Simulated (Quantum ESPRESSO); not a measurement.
The system is PbI2.

```xyz
3
Lattice="4.5550 0.0000 0.0000 -2.2775 3.9447 0.0000 0.0000 0.0000 6.9770" Properties=species:S:1:pos:R:3 pbc="T T T"
Pb    0.0000    0.0000    0.0000
I     2.2775    1.3149    5.1281
I     0.0000    2.6298    1.8489
```

Base run:

```yaml
Program: Quantum ESPRESSO 7.5
Functional: LDA
Potentials_or_basis: GBRV 1.5 LDA
Cutoff: 612 eV
Density_cutoff: 4898 eV
k_mesh: 7 × 7 × 4
Occupations: fermi-dirac, width 0.05 eV
Spin: no spin polarisation
```

Its results: band gap on the k mesh 2.03 eV, direct; pressure -1.1 GPa; largest force 0.075 eV/Å.

Q: The run is repeated on the same cell with these changes: functional from LDA to r2SCAN; potentials or basis from GBRV 1.5 LDA to SG15 PBE 1.2; cutoff from 612 eV to 1020 eV; density cutoff from 4898 eV to 4082 eV; valence electrons from 28 to 48. What comes out?

A: Band gap on the k mesh 2.66 eV, direct; pressure 0.5 GPa; largest force 0.049 eV/Å.

Caveats: spin-orbit coupling is left out, which as a rule narrows the gap of such compounds by several tenths of an eV; some levels on the path didn't converge (some runs); the potentials were made for another functional, which shifts forces and pressure (some runs).

Wall time of the runs with 3 atoms in the input: LDA band structure, 1.9 min; r2SCAN band structure, 21 min. They ran on 2 MPI ranks of Intel Xeon Platinum 8375C (Ice Lake). The times give a sense of scale, and aren't a controlled comparison. The hosts were shared with other jobs, which can slow a run.
